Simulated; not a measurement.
Runs of the program on NiS. The structure is hexagonal, space group P6_3/mmc (No. 194). Conventional cell: a = 3.425 Å, b = 3.425 Å, c = 5.340 Å, α = 90.00°, β = 90.00°, γ = 120.00°. Ni (site symmetry -3m) has 6 S at 2.39 Å and 2 Ni at 2.67 Å as nearest neighbours. S (site symmetry -6m2) is surrounded by 6 Ni at 2.39 Å.

| task | level | k mesh | cutoff (eV) | points for each segment of the path | atoms under strain | gap on the mesh (eV) | pressure (GPa) | moment (μB) |
| --- | --- | --- | --- | --- | --- | --- | --- | --- |
| phonons | PBEsol | 8 × 8 × 4 | 420 | - | - | none | - | 0.00 |
| band structure | r2SCAN | 9 × 9 × 5 | 500 | 14 | - | 0.71 | (a) | 0.00 |
| band structure | LDA | 9 × 9 × 5 | 420 | 14 | - | none | -12.5 | 0.00 |
| elastic constants | PBEsol | 8 × 8 × 4 | 420 | - | relaxed | none | -8.6 | 0.00 |

Alike in all rows: potentials or basis built-in PAW; spin collinear, ferromagnetic start; cell as given; smearing fermi-dirac 0.05 eV.

Problem. Fill in the values left out.

Solution. (a) 4.2.

Caveats: the PAW data sets come from PBE, with cores solved anew for the run's functional, which leaves a small shift of forces and pressure; the starting moments weren't kept (some runs); the magnetic or orbital state may not be the lowest (some runs); the k mesh misses the band edges, so the gap on the mesh is wider than the one along the path (some runs); the cell is more than 3 GPa from zero pressure, which shifts response properties (some runs); elastic constants of metals need much finer meshes, so these are rough (some runs).

A gap of «none» marks a metal or a gap under the smearing width.

Wall times: LDA band structure (4 atoms), 25 s on one thread; PBEsol elastic-constant run (4 atoms), 88 s on 2 threads; PBEsol phonon run, 1.8 min on 2 threads; r2SCAN band structure (4 atoms), 2.7 min on 2 threads. They ran on Intel Xeon at 2.3 GHz or Intel Xeon at 2.5 GHz (Skylake/Cascade Lake). This isn't a like-for-like benchmark. The hosts were shared, so the times are rough. The program was a development build.
